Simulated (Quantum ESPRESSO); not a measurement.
Write the native input for Quantum ESPRESSO 7.5 that does the following.

```
Task                      : single point
Functional                : PBE0
Potentials or basis       : SG15 PBE 1.2
Cutoff                    : 1020 eV
Density cutoff            : 4082 eV
k mesh                    : 6 × 6 × 6
Occupations               : fixed
Spin                      : no spin polarisation
q mesh for exact exchange : 6 × 6 × 6
Cutoff for exact exchange : 2040.85 eV
Mixing beta               : 0.5
Most SCF iterations       : 120
SCF threshold             : 1e-07 Ry
```

The system is AlP.

```
CELL_PARAMETERS angstrom
0.00000 2.72550 2.72550
2.72550 0.00000 2.72550
2.72550 2.72550 0.00000
ATOMIC_POSITIONS crystal
P 0.75000 0.75000 0.75000
Al 0.00000 0.00000 0.00000
```

The input as run:

pw.in

```
&CONTROL
  calculation = 'scf'
  prefix = 'pwscf'
  outdir = './tmp'
  pseudo_dir = './pseudo'
  tprnfor = .true.
  disk_io = 'nowf'
/
&SYSTEM
  ibrav = 0
  nat = 2
  ntyp = 2
  ecutwfc = 75
  nbnd = 12
  input_dft = 'pbe0'
  occupations = 'fixed'
  nqx1 = 6
  nqx2 = 6
  nqx3 = 6
  ecutfock = 150
/
&ELECTRONS
  conv_thr = 1d-07
  electron_maxstep = 120
  mixing_beta = 0.5
  adaptive_thr = .true.
/
ATOMIC_SPECIES
P     30.9738 P_ONCV_PBE-1.2.upf
Al    26.9815 Al_ONCV_PBE-1.2.upf
CELL_PARAMETERS angstrom
   0.0000000000    2.7255000000    2.7255000000
   2.7255000000    0.0000000000    2.7255000000
   2.7255000000    2.7255000000    0.0000000000
ATOMIC_POSITIONS crystal
P      0.7500000000    0.7500000000    0.7500000000
Al     0.0000000000    0.0000000000    0.0000000000
K_POINTS automatic
6 6 6 0 0 0
```

Potentials or basis: SG15 PBE 1.2.

Command:

```sh
$ OMP_NUM_THREADS=1 mpirun -n 4 pw.x -nk 4 -in pw.in > pw.out
```

It gave:

```json
{
 "Band gap on the k mesh": "2.94 eV, indirect (least direct gap 4.94 eV)"
}
```

It took 3.7 min on 4 MPI ranks on Intel(R) Xeon(R) 6975P-C (Granite Rapids) (shared host), peak memory 4.7 GiB a rank.
